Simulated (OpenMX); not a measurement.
**CuO (Tenorite) under changes of volume**

One of the cells (10.163 Å³/atom); the others are scaled copies at fixed shape and fractional positions:

```
CELL_PARAMETERS angstrom
2.34465 -1.71340 0.00000
2.34465 1.71340 0.00000
-0.86055 0.00000 5.05944
ATOMIC_POSITIONS crystal
Cu 0.49680 0.00320 0.50000
Cu 0.00320 0.49680 0.00000
O 0.40560 0.57140 0.75370
O 0.57140 0.40560 0.25370
```

- Program: OpenMX 3.8.5
- Functional: LDA
- Potentials or basis: OpenMX 2013 LDA set, Cu6.0H-s3p2d2, O6.0-s2p2d1, fixed grid of 36 × 36 × 70 points
- k mesh: 11 × 11 × 5
- Occupations: fermi-dirac, width 0.05 eV
- Spin: no spin polarisation

```csv
volume (Å³/atom),energy over the lowest point (meV/atom),largest force (eV/Å)
9.553,4.20,0.939
9.756,0.00,0.919
9.959,1.20,0.820
10.163,7.29,0.802
10.366,17.73,0.793
10.569,?,?
10.772,49.67,0.788
```

What does the run at 10.569 Å³/atom give?

Energy over the lowest point 31.96 meV/atom; largest force 0.789 eV/Å.

Worked out: A Birch-Murnaghan fit of order 3 (a polynomial in V^(-2/3)) to the other rows has its minimum at 9.81 Å³/atom with B0 = V·E''(V) = 201 GPa and B' = 4.5 at fixed shape and positions, which overstates the stiffness. It gives 31.97 meV/atom at 10.569 Å³/atom, against the run's 31.96.

Energies are extrapolated to zero smearing.

Caveats: the basis of atomic orbitals isn't converged, which shifts pressures, moduli and gaps; the run has no spin polarisation.

Cost: 7 timed runs behind this (LDA single point; inputs of 4 atoms) took 3 to 4.2 min of wall time each (median 3.6 min), on one thread of Intel Xeon 6975P-C (Granite Rapids). Launch command: `openmx CuO.dat -nt 1 > CuO.std`. The hosts were shared with other jobs.
